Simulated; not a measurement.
The cell is CdGa₂Se₄ (started from an entry of an open crystallographic database); cell and atoms were relaxed with r2SCAN. Space group I-4 (No. 82), tetragonal; conventional cell a = 5.810 Å, c = 10.830 Å, 26.11 Å³ an atom. Around Cd lie 4 Se at 2.66 Å; around Ga lie 4 Se at 2.42 Å; around Se lie 2 Ga at 2.42 Å and 1 Cd at 2.66 Å.

```yaml
crystal:
  lattice:
    - [-2.90491, 2.90491, 5.41495]
    - [2.90491, -2.90491, 5.41495]
    - [2.90491, 2.90491, -5.41495]
  atoms:
    - { symbol: Cd, position: [0.00000, 0.00000, 0.00000] }
    - { symbol: Ga, position: [0.75000, 0.25000, 0.50000] }
    - { symbol: Ga, position: [0.50000, 0.50000, 0.00000] }
    - { symbol: Se, position: [0.40085, 0.40963, 0.53538] }
    - { symbol: Se, position: [0.59037, 0.12574, 0.99121] }
    - { symbol: Se, position: [0.87426, 0.86547, 0.46462] }
    - { symbol: Se, position: [0.13453, 0.59915, 0.00879] }
```

The questions ask for values computed with an electronic-structure code on this geometry. The values are computed, non-magnetic, and not measurements.

Given (6×6×6 mesh): With r2SCAN the gap is 1.95 eV and direct, at Γ.

Problem. How does the gap change from r2SCAN to PBE (6×6×6)?

Solution. PBE gives a direct gap of 1.47 eV at Γ. The gap differs by -0.48 eV from r2SCAN's.

Problem. What does PBE+SOC give for the gap (6×6×6 mesh)?

Solution. PBE+SOC gives a direct gap of 1.34 eV at Γ. Spin-orbit coupling itself accounts for -0.13 eV. The gap differs by -0.61 eV from r2SCAN's.

Problem. Estimate the gap with HSE06 on 4×4×4.

Solution. With HSE06 the gap is 2.40 eV and direct, at Γ. The gap differs by +0.45 eV from r2SCAN's.

Only the levels marked +SOC include spin-orbit coupling.

Cost: 6 timed runs behind this (inputs of 7 atoms) needed 65 s to 4.3 min of wall time each (median 2.1 min), on one thread of AMD EPYC 7R13 (Zen 3), plus one NVIDIA H100 GPU for 2 of the runs. Of these: PBE band structure, 65 s on one thread; r2SCAN single point, 71 s on one thread; PBE relaxation, 2.9 min on one thread; HSE06 single point, 4.2 min on one NVIDIA H100 GPU, with one thread; r2SCAN relaxation, 4.3 min on one thread. This isn't a like-for-like benchmark. The hosts were shared, and the program was a development build.
